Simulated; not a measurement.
LiPt: energy less free atoms and pressure against volume scale

All results are calculated. Periodic Kohn-Sham DFT of a crystal at fixed atoms, scaled to volume_scale times the given cell; pressure positive in compression, energy less spherical unpolarised free atoms, largest_vzz the field gradient of largest size among the nuclei.

The cell before it is scaled or strained (space group P-6m2, No. 187):
```
cell vectors (Å)
   2.7280     0.0000     0.0000
  -1.3640     2.3625     0.0000
   0.0000     0.0000     4.2260
atoms (fractions of the cell vectors)
Li  0.00000  0.00000  0.50000
Pt  0.66667  0.33333  0.00000
```

Settings of every row: method all-electron LAPW; functional PBE; relativity scalar; k mesh 17x17x10; filling fermi-dirac; smearing width 0.03 eV; basis error target 0.25 meV/atom; nucleus gaussian.

Atom start moment: 0 on all atoms.

Limits: no spin-orbit coupling on heavy atoms.

```csv
row,volume scale,V (Å³/atom),energy less free atoms (eV/atom),pressure (GPa)
1,0.9405,12.808,-4.5756,13.246
2,0.98,13.346,?,?
3,1,13.618,-4.6162,3.393
4,1.02,13.89,-4.6197,0.789
5,1.06,14.435,-4.6147,-3.584
```

Question: what energy less free atoms and pressure should row 2 give?

Worked fit of energy less free atoms. Take u = (V_r/V)^(2/3) − 1 with V_r = 13.754 Å³ an atom, which is twice the finite (Eulerian) strain; such expansions in the strain, on which the Birch-Murnaghan equation of state is built, carry the rest volume and the bulk modulus. The shown rows have u = 0.04865, 0.00665, -0.00654, -0.0317. Least squares give energy less free atoms = −4.61851 + 0.2748 × u + 12.48 × u² eV/atom; a straight line predicts inner rows, each left out in turn, worse (root mean square 0.013 against 0.00015 eV/atom). The rows lie off it by 0.0000, -0.0001, 0.0001, 0.0000. Its lowest point lies at u = -0.0110, or V = 13.98 Å³ an atom, and the curvature there gives the bulk modulus at fixed shape and fractions, B = (4/9)(1 + u)² E″(u)/V = 124 GPa. Letting shape and atoms relax would as a rule lower it, by much in layered, chain or molecular crystals. The withheld row has u = 0.02028, so the fit gives −4.61851 + 0.2748 × (0.02028) + 12.48 × (0.02028)² = -4.6078 eV/atom.

The calculation gave -4.608 eV/atom. The fit lies 0.0002 eV/atom (0.45 % of the column's range) above it; its largest miss of a shown row is 0.0001 eV/atom.

Worked fit of pressure. Take u = (V_r/V)^(2/3) − 1 with V_r = 13.754 Å³ an atom, which is twice the finite (Eulerian) strain; such expansions in the strain, on which the Birch-Murnaghan equation of state is built, carry the rest volume and the bulk modulus. The shown rows have u = 0.04865, 0.00665, -0.00654, -0.0317. Least squares give pressure = 2.0512 + 198.379 × u + 651.9 × u² GPa; a straight line predicts inner rows, each left out in turn, worse (root mean square 0.66 against 0.014 GPa). The rows lie off it by 0.001, -0.006, 0.007, -0.002 (root mean square 0.0047 GPa). The pressure vanishes at u = -0.0107, or V = 13.98 Å³ an atom, and there the bulk modulus at fixed shape and fractions is B = −V dP/dV = (2/3)(1 + u) dP/du = 122 GPa. Letting shape and atoms relax would as a rule lower it, by much in layered, chain or molecular crystals. The withheld row has u = 0.02028, so the fit gives 2.0512 + 198.379 × (0.02028) + 651.9 × (0.02028)² = 6.342 GPa.

The calculation gave 6.326 GPa. The fit lies 0.016 GPa (0.095 % of the column's range) above it; its largest miss of a shown row is 0.007 GPa.

Timing: 5 timed runs behind this (inputs of 2 atoms) took 80 to 90 s of wall time each (median 84 s), on one thread (processor not recorded). The program was a development build.
